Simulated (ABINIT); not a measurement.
Runs of ABINIT 10.8.3 (patched build) on HfPd. The structure is cubic, space group Pm-3m (No. 221). The conventional cell has a = 3.306 Å, b = 3.306 Å, c = 3.306 Å, α = 90.00°, β = 90.00°, γ = 90.00°. Hf (site symmetry m-3m) is surrounded by 8 Pd at 2.86 Å. Pd (site symmetry m-3m) has 8 Hf at 2.86 Å as nearest neighbours. The cell comes from a database or a generator and needn't be the stable form of this composition.

| task | level | potentials or basis | k mesh | cutoff (eV) | smearing | bands in the sums | broadening (eV) | scissor shift (eV) | tensor components | stop of the response cycle (tolvrs) | gap on the mesh (eV) | pressure (GPa) |
| --- | --- | --- | --- | --- | --- | --- | --- | --- | --- | --- | --- | --- |
| optical spectrum | PBEsol | PseudoDojo NC SR PBEsol v0.4.1 standard | 12 × 12 × 12, shifted | 1007 | cold (ABINIT) 0.136 eV | 27 | 0.05 | 0 | [11] | - | - | (a) |
| single point | PBEsol | PseudoDojo NC SR PBEsol v0.4.1 standard | 6 × 6 × 6 | 1007 | fermi-dirac 0.05 eV | - | - | - | - | - | none | -3.2 |
| phonons | LDA | PseudoDojo NC SR LDA v0.4.1 standard | 10 × 10 × 10 | 952 | fermi-dirac 0.1 eV | - | - | - | - | 1e-08 | none | - |
| single point | LDA | PseudoDojo NC SR LDA v0.4.1 standard | 6 × 6 × 6 | 952 | fermi-dirac 0.05 eV | - | - | - | - | - | none | - |

Alike in all rows: no spin polarisation; cell as given.

Task: Fill in the values left out.

Result: (a) -3.4.

Caveats: the intraband (Drude) term is left out (some runs); spectra need much finer meshes, so this one isn't converged (some runs); independent-particle spectra lack excitons (some runs).

A k mesh can miss the band edges, and the runs leave out spin-orbit coupling on Hf, Pd.

A gap of «none» marks a metal or a gap under the smearing width.

Timing: 4 timed runs behind this took 29 s to 9.8 min of wall time each, on one thread of Arm Neoverse V1 or Arm Neoverse V2. For example: PBEsol single point (2 atoms), 29 s; LDA single point (2 atoms), 36 s; LDA phonon run, 9.8 min. This isn't a like-for-like benchmark. The hosts were shared with other jobs, which can slow a run.
